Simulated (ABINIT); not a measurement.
# TlCl (Pm-3m) in ABINIT: equation of state

How stiff is TlCl in PBEsol, and what volume does it want? The cell is scaled to several volumes.

Everything below comes from runs of ABINIT 10.8.3 (patched build). Logs are shortened: lines on timing, memory, paths and dates and some standing lists are left out, and cuts for length are marked. The log counts tension as positive stress, the text compression.

### Step 1. The structure

Symmetry: Pm-3m, No. 221, cubic system. Conventional cell: a = 3.834 Å, b = 3.834 Å, c = 3.834 Å, α = 90.00°, β = 90.00°, γ = 90.00°. Around Tl (site symmetry m-3m) lie 8 Cl at 3.32 Å. Cl (site symmetry m-3m) is surrounded by 8 Tl at 3.32 Å.

### Step 2. Equation of state, PBEsol

run.abi

```
# Datasets: one volume each
ndtset 7
scalecart1 3*0.9795861087
scalecart2 3*0.9864848297
scalecart3 3*0.9932883884
scalecart4 3*1.0000000000
scalecart5 3*1.0066227096
scalecart6 3*1.0131594038
scalecart7 3*1.0196128224

# Pseudopotentials
pp_dirpath "./"
pseudos "Tl.upf, Cl.upf"

# Structure
acell 3*1.0
rprim
     7.2452099618     0.0000000000     0.0000000000
     0.0000000000     7.2452099618     0.0000000000
     0.0000000000     0.0000000000     7.2452099618
ntypat 2
znucl 81 17
natom 2
typat 1 2
xred
     0.0000000000     0.0000000000     0.0000000000
     0.5000000000     0.5000000000     0.5000000000

# Plane-wave basis
ecut 31.0

# k points
kptopt 1
ngkpt 7 7 7
nshiftk 1
shiftk 0.0 0.0 0.0

# Exchange and correlation
ixc -116133

# Bands and occupations
nband 14
occopt 3
tsmear 0.05 eV

# SCF cycle
nstep 100
tolvrs 1.0e-10

# Output
iomode 3
prtwf 0
prtden 0
prteig 0
prtebands 0
```

Potentials or basis: PseudoDojo NC SR PBEsol v0.4.1 standard.

Launch:

```sh
$ mpirun --bind-to none -np 4 abinit run.abi > log 2>&1
```

run.abo:

```text
.Version 10.8.3 of ABINIT
 DATASET    1 : space group Pm -3 m (#221); Bravais cP (primitive cubic)
================================================================================
 Values of the parameters that define the memory need for DATASET  1.
     intxc =       0    ionmov =       0      iscf =       7    lmnmax =       6
     lnmax =       6     mgfft =      36  mpssoang =       3    mqgrid =    3001
     natom =       2  nloc_mem =       1    nspden =       1   nspinor =       1
    nsppol =       1      nsym =      48    n1xccc =    2501    ntypat =       2
    occopt =       3   xclevel =       2
       mpw =        2968          nfft =       46656          nkpt =          20
================================================================================
================================================================================
[... 61 lines left out ...]
 DATASET    7 : space group Pm -3 m (#221); Bravais cP (primitive cubic)
================================================================================
 Values of the parameters that define the memory need for DATASET  7.
     intxc =       0    ionmov =       0      iscf =       7    lmnmax =       6
     lnmax =       6     mgfft =      40  mpssoang =       3    mqgrid =    3001
     natom =       2  nloc_mem =       1    nspden =       1   nspinor =       1
    nsppol =       1      nsym =      48    n1xccc =    2501    ntypat =       2
    occopt =       3   xclevel =       2
       mpw =        3341          nfft =       64000          nkpt =          20
================================================================================
================================================================================

--------------------------------------------------------------------------------
------------- Echo of variables that govern the present computation ------------
--------------------------------------------------------------------------------
 -outvars: echo values of preprocessed input variables --------
            acell      1.0000000000E+00  1.0000000000E+00  1.0000000000E+00 Bohr
              amu      2.04383300E+02  3.54527000E+01
             ecut      3.10000000E+01 Hartree
              ixc     -116133
           jdtset        1    2    3    4    5    6    7
         kptrlatt        7    0    0      0    7    0      0    0    7
          kptrlen1     4.96811492E+01
          kptrlen2     5.00310280E+01
          kptrlen3     5.03760805E+01
          kptrlen4     5.07164697E+01
          kptrlen5     5.10523502E+01
          kptrlen6     5.13838682E+01
          kptrlen7     5.17111628E+01
            natom           2
            nband          14
           ndtset           7
            ngfft1         36      36      36
            ngfft2         36      36      36
            ngfft3         40      40      40
            ngfft4         40      40      40
            ngfft5         40      40      40
            ngfft6         40      40      40
            ngfft7         40      40      40
             nkpt          20
            nstep         100
             nsym          48
           ntypat           2
           occopt           3
           prtden           0
        prtebands           0
           prteig           0
            prtwf           0
            rprim1     7.0973070332E+00  0.0000000000E+00  0.0000000000E+00
                       0.0000000000E+00  7.0973070332E+00  0.0000000000E+00
                       0.0000000000E+00  0.0000000000E+00  7.0973070332E+00
            rprim2     7.1472897153E+00  0.0000000000E+00  0.0000000000E+00
                       0.0000000000E+00  7.1472897153E+00  0.0000000000E+00
                       0.0000000000E+00  0.0000000000E+00  7.1472897153E+00
            rprim3     7.1965829266E+00  0.0000000000E+00  0.0000000000E+00
                       0.0000000000E+00  7.1965829266E+00  0.0000000000E+00
                       0.0000000000E+00  0.0000000000E+00  7.1965829266E+00
            rprim4     7.2452099618E+00  0.0000000000E+00  0.0000000000E+00
                       0.0000000000E+00  7.2452099618E+00  0.0000000000E+00
                       0.0000000000E+00  0.0000000000E+00  7.2452099618E+00
            rprim5     7.2931928834E+00  0.0000000000E+00  0.0000000000E+00
                       0.0000000000E+00  7.2931928834E+00  0.0000000000E+00
                       0.0000000000E+00  0.0000000000E+00  7.2931928834E+00
            rprim6     7.3405526053E+00  0.0000000000E+00  0.0000000000E+00
                       0.0000000000E+00  7.3405526053E+00  0.0000000000E+00
                       0.0000000000E+00  0.0000000000E+00  7.3405526053E+00
            rprim7     7.3873089780E+00  0.0000000000E+00  0.0000000000E+00
                       0.0000000000E+00  7.3873089780E+00  0.0000000000E+00
                       0.0000000000E+00  0.0000000000E+00  7.3873089780E+00
[... 19 lines left out ...]
                       3.5486535166E+00  3.5486535166E+00  3.5486535166E+00
            xcart2     0.0000000000E+00  0.0000000000E+00  0.0000000000E+00
                       3.5736448577E+00  3.5736448577E+00  3.5736448577E+00
            xcart3     0.0000000000E+00  0.0000000000E+00  0.0000000000E+00
                       3.5982914633E+00  3.5982914633E+00  3.5982914633E+00
            xcart4     0.0000000000E+00  0.0000000000E+00  0.0000000000E+00
                       3.6226049809E+00  3.6226049809E+00  3.6226049809E+00
            xcart5     0.0000000000E+00  0.0000000000E+00  0.0000000000E+00
                       3.6465964417E+00  3.6465964417E+00  3.6465964417E+00
            xcart6     0.0000000000E+00  0.0000000000E+00  0.0000000000E+00
                       3.6702763027E+00  3.6702763027E+00  3.6702763027E+00
            xcart7     0.0000000000E+00  0.0000000000E+00  0.0000000000E+00
                       3.6936544890E+00  3.6936544890E+00  3.6936544890E+00
             xred      0.0000000000E+00  0.0000000000E+00  0.0000000000E+00
                       5.0000000000E-01  5.0000000000E-01  5.0000000000E-01
            znucl       81.00000   17.00000

================================================================================

 chkinp: Checking input parameters for consistency, jdtset=   1.

 chkinp: Checking input parameters for consistency, jdtset=   2.
[... 29 lines left out ...]
 getcut: wavevector=  0.0000  0.0000  0.0000  ngfft=  36  36  36
         ecut(hartree)=     31.000   => boxcut(ratio)=   2.02378

--- Pseudopotential description ------------------------------------------------
- pspini: atom type   1  psp file is ./Tl.upf
12 -116133 2 -1 2008                          pspcod,pspxc,lmax,lloc,mmax
     nproj     2     2     2

- pspini: atom type   2  psp file is ./Cl.upf
12 -116133 2 -1 1028                          pspcod,pspxc,lmax,lloc,mmax
     nproj     2     2     2

   9.23974913E+02                                ecore*ucvol(ha*bohr**3)
--------------------------------------------------------------------------------

================================================================================

--- !BeginCycle
iteration_state: {dtset: 1, }
solver: {iscf: 7, nstep: 100, nline: 4, wfoptalg: 0, }
tolerances: {tolvrs: 1.00E-10, }
...
[... 281 lines left out ...]
 getcut: wavevector=  0.0000  0.0000  0.0000  ngfft=  40  40  40
         ecut(hartree)=     31.000   => boxcut(ratio)=   2.21762

 getcut : COMMENT -
  Note that boxcut > 2.2 ; recall that boxcut=Gcut(box)/Gcut(sphere) = 2
  is sufficient for exact treatment of convolution.
  Such a large boxcut is a waste : you could raise ecut
  e.g. ecut=   38.113346 Hartrees makes boxcut=2

--------------------------------------------------------------------------------

================================================================================

--- !BeginCycle
iteration_state: {dtset: 3, }
solver: {iscf: 7, nstep: 100, nline: 4, wfoptalg: 0, }
tolerances: {tolvrs: 1.00E-10, }
...
[... 135 lines left out ...]
 getcut: wavevector=  0.0000  0.0000  0.0000  ngfft=  40  40  40
         ecut(hartree)=     31.000   => boxcut(ratio)=   2.20274

 getcut : COMMENT -
  Note that boxcut > 2.2 ; recall that boxcut=Gcut(box)/Gcut(sphere) = 2
  is sufficient for exact treatment of convolution.
  Such a large boxcut is a waste : you could raise ecut
  e.g. ecut=   37.603458 Hartrees makes boxcut=2

--------------------------------------------------------------------------------

================================================================================

--- !BeginCycle
iteration_state: {dtset: 4, }
solver: {iscf: 7, nstep: 100, nline: 4, wfoptalg: 0, }
tolerances: {tolvrs: 1.00E-10, }
...
[... 550 lines left out ...]
-Cartesian components of stress tensor (GPa)         [Pressure= -2.5042E+00 GPa]
- sigma(1 1)=  2.50418535E+00  sigma(3 2)=  0.00000000E+00
- sigma(2 2)=  2.50418535E+00  sigma(3 1)=  0.00000000E+00
- sigma(3 3)=  2.50418535E+00  sigma(2 1)=  0.00000000E+00

== END DATASET(S) ==============================================================
================================================================================

 -outvars: echo values of variables after computation  --------
            acell      1.0000000000E+00  1.0000000000E+00  1.0000000000E+00 Bohr
           etotal1    -7.7116240650E+01
           etotal2    -7.7116236047E+01
           etotal3    -7.7116077956E+01
           etotal4    -7.7115785548E+01
           etotal5    -7.7115375334E+01
           etotal6    -7.7114861941E+01
           etotal7    -7.7114258456E+01
            fcart1    -0.0000000000E+00 -0.0000000000E+00 -0.0000000000E+00
                      -0.0000000000E+00 -0.0000000000E+00 -0.0000000000E+00
            fcart2    -0.0000000000E+00 -0.0000000000E+00 -0.0000000000E+00
                      -0.0000000000E+00 -0.0000000000E+00 -0.0000000000E+00
            fcart3    -0.0000000000E+00 -0.0000000000E+00 -0.0000000000E+00
                      -0.0000000000E+00 -0.0000000000E+00 -0.0000000000E+00
            fcart4    -0.0000000000E+00 -0.0000000000E+00 -0.0000000000E+00
                      -0.0000000000E+00 -0.0000000000E+00 -0.0000000000E+00
            fcart5    -0.0000000000E+00 -0.0000000000E+00 -0.0000000000E+00
                      -0.0000000000E+00 -0.0000000000E+00 -0.0000000000E+00
[... 38 lines left out ...]
                       0.0000000000E+00  0.0000000000E+00  0.0000000000E+00
           xangst1     0.0000000000E+00  0.0000000000E+00  0.0000000000E+00
                       1.8778665691E+00  1.8778665691E+00  1.8778665691E+00
           xangst2     0.0000000000E+00  0.0000000000E+00  0.0000000000E+00
                       1.8910914172E+00  1.8910914172E+00  1.8910914172E+00
           xangst3     0.0000000000E+00  0.0000000000E+00  0.0000000000E+00
                       1.9041338393E+00  1.9041338393E+00  1.9041338393E+00
           xangst4     0.0000000000E+00  0.0000000000E+00  0.0000000000E+00
                       1.9169999987E+00  1.9169999987E+00  1.9169999987E+00
           xangst5     0.0000000000E+00  0.0000000000E+00  0.0000000000E+00
                       1.9296957330E+00  1.9296957330E+00  1.9296957330E+00
           xangst6     0.0000000000E+00  0.0000000000E+00  0.0000000000E+00
                       1.9422265758E+00  1.9422265758E+00  1.9422265758E+00
           xangst7     0.0000000000E+00  0.0000000000E+00  0.0000000000E+00
                       1.9545977792E+00  1.9545977792E+00  1.9545977792E+00
             xred      0.0000000000E+00  0.0000000000E+00  0.0000000000E+00
                       5.0000000000E-01  5.0000000000E-01  5.0000000000E-01
 Calculation completed.
```

It took 41 s on 4 MPI ranks of Arm Neoverse V2, shared host; peak memory 0.44 GiB.

What came out:

```yaml
Equilibrium_volume: 26.75 Å³/atom
Bulk_modulus: 30 GPa
Pressure_derivative_of_the_bulk_modulus: 5.2
```

Energy against volume, from the lowest point:
```tsv
volume (Å³/atom)	energy (meV/atom)
26.488	0.00
27.052	0.06
27.615	2.21
28.179	6.19
28.743	11.77
29.306	18.76
29.870	26.97
```

Caveat: pressures at fixed basis lie under the slope of the energies. Spin-orbit coupling is left out, which matters for the levels of Tl.
